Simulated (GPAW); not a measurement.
# Al2Au (Fm-3m) in GPAW: settings compared

One crystal, Al2Au, is run at these levels: r2SCAN, PBE; tasks: equation of state.

All numbers are computed with GPAW 26.7.0; they aren't measurements. Logs are shortened: lines on timing, memory, paths and dates and some standing lists are left out, and cuts for length are marked. The log counts tension as positive stress, the text compression.

## (1) Starting point

The structure is cubic, space group Fm-3m (No. 225). The conventional cell has a = 6.000 Å, b = 6.000 Å, c = 6.000 Å, α = 90.00°, β = 90.00°, γ = 90.00°. Around Au (site symmetry m-3m) lie 8 Al at 2.60 Å. Around Al (site symmetry -43m) lie 4 Au at 2.60 Å.

## (2) Equation of state, r2SCAN

The input, run.py:

```python
from ase import Atoms
from ase.eos import EquationOfState
from ase.io import Trajectory
from ase.units import GPa
from gpaw import GPAW, PW

atoms = Atoms(['Au', 'Al', 'Al'],
              cell=[[0.0, 3.0, 3.0],
                    [3.0, 0.0, 3.0],
                    [3.0, 3.0, 0.0]],
              scaled_positions=[[0.0, 0.0, 0.0],
                                [0.75, 0.75, 0.75],
                                [0.25, 0.25, 0.25]],
              pbc=True)

traj = Trajectory('eos.traj', 'w')
volumes, energies = [], []
for x in [0.94, 0.96, 0.98, 1.0, 1.02, 1.04, 1.06]:
    a = atoms.copy()
    a.set_cell(atoms.cell * x**(1 / 3), scale_atoms=True)
    calc = GPAW(mode=PW(600),
                xc='MGGA_X_R2SCAN+MGGA_C_R2SCAN',
                kpts={'size': (8, 8, 8), 'gamma': True},
                occupations={'name': 'fermi-dirac', 'width': 0.05},
                nbands=20,
                convergence={'density': 1e-05, 'energy': 1e-05},
                maxiter=150,
                txt=f'eos-{x:.2f}.txt')
    a.calc = calc
    energies.append(a.get_potential_energy(force_consistent=True))
    volumes.append(a.get_volume())
    p = -a.get_stress()[:3].mean() / GPa
    calc.write(f'eos-{x:.2f}.gpw')
    traj.write(a)
    print(f'{x:.2f} {volumes[-1]:10.4f} A^3 {energies[-1]:14.6f} eV {p:9.3f} GPa', flush=True)

v0, e0, B = EquationOfState(volumes, energies, eos='birchmurnaghan').fit()
print(f'V0 = {v0:.4f} A^3, E0 = {e0:.6f} eV, B0 = {B / GPa:.2f} GPa')
```

Potentials or basis: GPAW PAW data sets (gpaw-data 1.2.1), pw.

Run with:

```
$ OMP_NUM_THREADS=1 python run.py
```

The log of the run:

```text
__  _  _
 | _ |_)|_||  |
 |__||  | ||/\| - 26.7.0

Input parameters:
  mode=PW(ecut=600.0),
  convergence={'density': 1e-05, 'energy': 1e-05},
  kpts=MonkhorstPack(size=(8, 8, 8), gamma=True),
  maxiter=150,
  nbands=20,
  occupations=Occupations(name='fermi-dirac', width=0.05),
  xc=XC(name='MGGA_X_R2SCAN+MGGA_C_R2SCAN')

Diagonalizing LCAO Hamiltonian
Converting LCAO to pw mode

                     Al

            Al

       Au

Atoms  # Å, Bohr magnetons
|   | symbol |        x |        y |        z |    initial magnetic moments |
|---|--------|----------|----------|----------|-----------------------------|
| 0 |     Au | 0.000000 | 0.000000 | 0.000000 | ( 0.0000,  0.0000,  0.0000) |
| 1 |     Al | 4.408137 | 4.408137 | 4.408137 | ( 0.0000,  0.0000,  0.0000) |
| 2 |     Al | 1.469379 | 1.469379 | 1.469379 | ( 0.0000,  0.0000,  0.0000) |

Unit cell  # Å
| periodic |        x |        y |        z |  lengths |    angles |
|----------|----------|----------|----------|----------|-----------|
|      yes | 0.000000 | 2.938758 | 2.938758 | 4.156032 | 60.000000 |
|      yes | 2.938758 | 0.000000 | 2.938758 | 4.156032 | 60.000000 |
|      yes | 2.938758 | 2.938758 | 0.000000 | 4.156032 | 60.000000 |

Number of symmetries: 48
Symmetry operations  # r_c * U_cc + t_c -> r_c
|    | kind |            matrix            |
|----|------|------------------------------|
|  0 |  σ   |  1, 0, 0,  1, 0,-1,  1,-1, 0 |
|  1 |  C2  |  1, 0, 0,  1,-1, 0,  1, 0,-1 |
|  2 |  E   |  1, 0, 0,  0, 1, 0,  0, 0, 1 |
|  3 |  σ   |  1, 0, 0,  0, 0, 1,  0, 1, 0 |
|  4 |  C4  |  1, 0,-1,  1, 0, 0,  1,-1, 0 |
|  5 |  S6  |  1, 0,-1,  1,-1, 0,  1, 0, 0 |
|  6 |  σ   |  1, 0,-1,  0, 1,-1,  0, 0,-1 |
|  7 |  C3  |  1, 0,-1,  0, 0,-1,  0, 1,-1 |
|  8 |  S6  |  1,-1, 0,  1, 0, 0,  1, 0,-1 |
|  9 |  C4  |  1,-1, 0,  1, 0,-1,  1, 0, 0 |
| 10 |  C3  |  1,-1, 0,  0,-1, 1,  0,-1, 0 |
| 11 |  σ   |  1,-1, 0,  0,-1, 0,  0,-1, 1 |
| 12 |  σ   |  0, 1, 0,  1, 0, 0,  0, 0, 1 |
| 13 |  C4  |  0, 1, 0,  0, 1,-1, -1, 1, 0 |
| 14 |  C3  |  0, 1, 0,  0, 0, 1,  1, 0, 0 |
| 15 |  S6  |  0, 1, 0, -1, 1, 0,  0, 1,-1 |
| 16 |  C2  |  0, 1,-1,  1, 0,-1,  0, 0,-1 |
| 17 |  σ   |  0, 1,-1,  0, 1, 0, -1, 1, 0 |
| 18 |  S4  |  0, 1,-1,  0, 0,-1,  1, 0,-1 |
| 19 |  C4  |  0, 1,-1, -1, 1, 0,  0, 1, 0 |
| 20 |  C3  |  0, 0, 1,  1, 0, 0,  0, 1, 0 |
| 21 |  σ   |  0, 0, 1,  0, 1, 0,  1, 0, 0 |
| 22 |  S6  |  0, 0, 1,  0,-1, 1, -1, 0, 1 |
| 23 |  C4  |  0, 0, 1, -1, 0, 1,  0,-1, 1 |
| 24 |  S4  |  0, 0,-1,  1, 0,-1,  0, 1,-1 |
| 25 |  C3  |  0, 0,-1,  0, 1,-1,  1, 0,-1 |
| 26 |  C2  |  0, 0,-1,  0,-1, 0, -1, 0, 0 |
| 27 |  S6  |  0, 0,-1, -1, 0, 0,  0,-1, 0 |
| 28 |  S4  |  0,-1, 1,  1,-1, 0,  0,-1, 0 |
| 29 |  C4  |  0,-1, 1,  0, 0, 1, -1, 0, 1 |
| 30 |  C2  |  0,-1, 1,  0,-1, 0,  1,-1, 0 |
| 31 |  σ   |  0,-1, 1, -1, 0, 1,  0, 0, 1 |
| 32 |  C3  |  0,-1, 0,  1,-1, 0,  0,-1, 1 |
| 33 |  S6  |  0,-1, 0,  0, 0,-1, -1, 0, 0 |
| 34 |  S4  |  0,-1, 0,  0,-1, 1,  1,-1, 0 |
| 35 |  C2  |  0,-1, 0, -1, 0, 0,  0, 0,-1 |
| 36 |  C2  | -1, 1, 0,  0, 1, 0,  0, 1,-1 |
| 37 |  S6  | -1, 1, 0,  0, 1,-1,  0, 1, 0 |
| 38 |  S4  | -1, 1, 0, -1, 0, 1, -1, 0, 0 |
| 39 |  C3  | -1, 1, 0, -1, 0, 0, -1, 0, 1 |
| 40 |  S6  | -1, 0, 1,  0, 0, 1,  0,-1, 1 |
| 41 |  C2  | -1, 0, 1,  0,-1, 1,  0, 0, 1 |
| 42 |  C3  | -1, 0, 1, -1, 1, 0, -1, 0, 0 |
| 43 |  S4  | -1, 0, 1, -1, 0, 0, -1, 1, 0 |
| 44 |  C2  | -1, 0, 0,  0, 0,-1,  0,-1, 0 |
| 45 |  i   | -1, 0, 0,  0,-1, 0,  0, 0,-1 |
| 46 |  σ   | -1, 0, 0, -1, 1, 0, -1, 0, 1 |
| 47 |  C2  | -1, 0, 0, -1, 0, 1, -1, 1, 0 |

BZ-sampling:
  Number of BZ points: 512
  Number of IBZ points: 29

  Monkhorst-Pack size: [8, 8, 8]
  Monkhorst-Pack shift: [0.0625, 0.0625, 0.0625]

K-points  # in reciprocal-cell coordinates
|     |                                coordinates |     weight |
|-----|--------------------------------------------|------------|
|   0 | (  0.00000000,   0.00000000,   0.00000000) | 0.00195312 |
|   1 | (  0.12500000,   0.12500000,   0.00000000) | 0.01171875 |
|   2 | (  0.12500000,   0.12500000,   0.12500000) | 0.01562500 |
|   3 | (  0.25000000,   0.12500000,   0.12500000) | 0.02343750 |
|   4 | (  0.25000000,   0.25000000,   0.00000000) | 0.01171875 |
|   5 | (  0.25000000,   0.25000000,   0.12500000) | 0.04687500 |
|   6 | (  0.25000000,   0.25000000,   0.25000000) | 0.01562500 |
|   7 | (  0.37500000,   0.25000000,  -0.37500000) | 0.04687500 |
|   8 | (  0.37500000,   0.25000000,   0.12500000) | 0.04687500 |
|   9 | (  0.37500000,   0.25000000,   0.25000000) | 0.04687500 |
| ... |                                            |            |
|  28 | (  0.50000000,   0.50000000,   0.50000000) | 0.00781250 |

Plane wave coefficients: 1719
Cutoff: 600.0 eV

Spin-components: 1 (collinear spins)
Bands:           20
Projectors:      16
Spin-degeneracy: 2
Datatype:        complex128

Parallelization:
  kpt:    1
  domain: 1
  band:   1

Density:
  Valence electrons: 17.0
  Components: 1
  Grid points: [24 24 24]
  Charge: 0.0  # |e|

Potential:
  Grid points: [24 24 24]

species:
  Au:
    name:    Gold
    Z:       79.0
    valence: 11
    core:    68
    charge:  0.0  # [|e|]
    compensation charges:
      type: gauss
      rc: 0.42  # [Å]
      lmax: 2
    cutoffs:
      filter: 2.33  # [Å]
      core: 2.81  # [Å]
    projectors
    | kind |    occ | energy [eV] | rcut [Å] |
    |------|--------|-------------|----------|
    |   6s |  1.000 |      -5.728 |    1.323 |
    |   6p |  0.000 |      -0.775 |    1.323 |
    |   5d | 10.000 |      -6.891 |    1.323 |
    |    s |        |      21.484 |    1.323 |
    |    p |        |      26.436 |    1.323 |
    |    d |        |      20.321 |    1.323 |

    Using partial waves for Au as LCAO basis

  Al:
    name:    Aluminium
    Z:       13.0
    valence: 3
    core:    10
    charge:  0.0  # [|e|]
    compensation charges:
      type: gauss
      rc: 0.34  # [Å]
      lmax: 2
    cutoffs:
      filter: 1.91  # [Å]
      core: 2.36  # [Å]
    projectors
    | kind |    occ | energy [eV] | rcut [Å] |
    |------|--------|-------------|----------|
    |   3s |  2.000 |      -7.753 |    1.085 |
    |   3p |  1.000 |      -2.712 |    1.085 |
    |    s |        |      19.459 |    1.085 |
    |    p |        |      24.499 |    1.085 |
    |    d |        |       0.000 |    1.085 |

    Using partial waves for Al as LCAO basis

Reference energy: -529805.117639  # eV

eigensolver:
  PPCG
  Converge bands: occupied
  niter=2

density mixing:
  MSR1-Mixer
  Pratt-step length: 0.05
  Maximum mixing coefficient: 0.75
  Old densities: 10
  SVD Regularization: 0.005
  Good broyden scale: 1.0
  Trust region scale: 1.0
  Backstep threshold: 4.0
  History deletion threshold: 6.0
  Fourier metric: weight=20.0, sigma=0.015

occupation numbers:
  Fermi-Dirac:
    width: 0.0500  # eV

poisson solver:
  ecut: 4800.0  # eV

xc functional:
  name: MGGA_X_R2SCAN+MGGA_C_R2SCAN with 2 nearest neighbor stencil

convergence criteria:
- Maximum integral of absolute [dens]ity change: 1e-05 electrons / valence electron
- Maximum [total energy] change in last 3 cyles: 1e-05 eV / valence electron
- Maximum integral of absolute [eigenst]ate change: 4e-08 eV^2 / valence electron
maximum number of iterations: 150

SCF iterations
|iter     | |      energy | eigst |  dens |
|---------|-|-------------|-------|-------|
|iter:   1| |  -36.782959 | +0.39 |       |
|iter:   2| |  -34.838673 | -1.47 | -0.81 |
|iter:   3| |  -33.938858 | -1.39 | -0.86 |
|iter:   4| |  -33.878886 | -2.35 | -1.25 |
|iter:   5| |  -33.873210 | -2.75 | -1.63 |
|iter:   6| |  -33.874017 | -4.25 | -2.48 |
|iter:   7| |  -33.874208 | -4.71 | -2.88 |
|iter:   8| |  -33.874207 | -6.31 | -3.76 |
|iter:   9| |  -33.874208c| -7.11 | -4.18 |
|iter:  10| |  -33.874208c| -7.62c| -4.95 |
|iter:  11| |  -33.874208c| -8.36c| -5.56c|

Converged in 11 steps
Energy contributions relative to reference atoms: (reference = -529805.117639)

Energy contributions:
  Kinetic:           6.198037
  Coulomb:          -3.879569
  Zero:              0.267709
  External:          0.000000
  Xc:              -36.457887
  Entropy:          -0.004997
  Spinorbit:         0.000000
  ----------------------------
  Free energy:     -33.876706
  Extrapolated:    -33.874208

dipole moment: (-20.850066, -20.850066, -20.850066)  # |e|*Ang

Fermi level: 8.143
Eigenvalues  # (at kpt = [0.000, 0.000, 0.000])
| band index |      eig [eV] | occ [0-2] |
|------------|---------------|-----------|
|          0 |        -3.485 |     2.000 |
|          1 |         0.774 |     2.000 |
|          2 |         0.774 |     2.000 |
|          3 |         0.774 |     2.000 |
|          4 |         1.820 |     2.000 |
|          5 |         1.820 |     2.000 |
|          6 |        11.166 |     0.000 |
|          7 |        11.166 |     0.000 |
|          8 |        11.166 |     0.000 |
|          9 |        11.571 |     0.000 |
|         10 |        12.578 |     0.000 |
|         11 |        12.578 |     0.000 |
|         12 |        12.578 |     0.000 |
|         13 |        14.688 |     0.000 |
|        ... |               |           |
|         19 |        21.215 |     0.000 |

No gap
No difference between direct/indirect transitions

Stress tensor  # eV/Ang^3
|         x |         y |         z |
|-----------|-----------|-----------|
| -0.061985 | -0.000000 |  0.000000 |
| -0.000000 | -0.061985 | -0.000000 |
|  0.000000 | -0.000000 | -0.061985 |

# Writing to eos-0.94.gpw (mode='')
```

Wall time 6 min (1 thread of Arm Neoverse V2, shared host); peak memory 1.1 GiB.

What came out:

```
Equilibrium volume : 18.17 Å³/atom (rough: see the caveat)
Bulk modulus       : 118 GPa (rough)
```

Energy against volume, from the lowest point:
```csv
volume (Å³/atom),energy (meV/atom)
16.920,35.76
17.280,17.13
17.640,5.46
18.000,0.00
18.360,0.08
18.720,5.09
19.080,14.51
```

Caveat: with these Cu and Au data sets, volumes or pressures lay over 1.5 % or 2 GPa off other programs in two to four cells of ten; the PAW data sets were made with another functional, which shifts forces and pressure a little. The run has no spin-orbit coupling, so splittings on Au are missing.

## (3) Equation of state, PBE

Changes to run.py since step 2:

```diff
@@ -21,3 +21,3 @@
     calc = GPAW(mode=PW(600),
-                xc='MGGA_X_R2SCAN+MGGA_C_R2SCAN',
+                xc='PBE',
                 kpts={'size': (8, 8, 8), 'gamma': True},
```

Potentials or basis: GPAW PAW data sets (gpaw-data 1.2.1), pw.

Run with:

```
$ OMP_NUM_THREADS=1 python run.py
```

Wall time 2 min (1 thread of Arm Neoverse V2, shared host); peak memory 0.23 GiB.

Results (log left out):

```
Equilibrium volume                      : 18.60 Å³/atom
Bulk modulus                            : 103 GPa
Pressure derivative of the bulk modulus : 4.9
```

Energy against volume, from the lowest point:
```csv
volume (Å³/atom),energy (meV/atom)
16.920,59.15
17.280,34.98
17.640,17.69
18.000,6.53
18.360,0.83
18.720,0.00
19.080,3.50
```

Caveat: with these Cu and Au data sets, volumes or pressures lay over 1.5 % or 2 GPa off other programs in two to four cells of ten.
